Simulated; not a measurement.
## KCl (Sylvite): the effect of functional

KCl (Sylvite):

```
CELL_PARAMETERS angstrom
0.00000 3.16731 3.16731
3.16731 0.00000 3.16731
3.16731 3.16731 0.00000
ATOMIC_POSITIONS crystal
K 0.00000 0.00000 0.00000
Cl 0.50000 0.50000 0.50000
```

The cell isn't the ideal one: volume scaled by 1.02.

Alike in all runs:

- Program: an electronic-structure code
- Task: single point
- Potentials or basis: all-electron LAPW, scalar-relativistic
- Cutoff: 138 eV (chosen from the basis error)
- Basis error allowed: 0.001 eV/atom
- k mesh: 7 × 7 × 7
- Occupations: fermi-dirac, width 0.05 eV
- Spin: no spin polarisation

| functional | gap on the mesh (eV) | pressure (GPa) |
| --- | --- | --- |
| LDA | 4.68 | -2.2 |
| PBEsol | 4.96 | -0.7 |
| r2SCAN | ? | ? |

What does the run with functional r2SCAN give?

gap on the mesh 5.76 eV; pressure -0.4 GPa.

Caveats: an odd mesh through Γ misses points on the zone boundary, where band edges often lie.

Time and hardware: 3 timed runs behind this (inputs of 2 atoms) took 3.3 to 4.5 s of wall time each, on one thread of Intel Xeon Platinum 8259CL (Skylake/Cascade Lake). The hosts were shared, and the program was a development build.
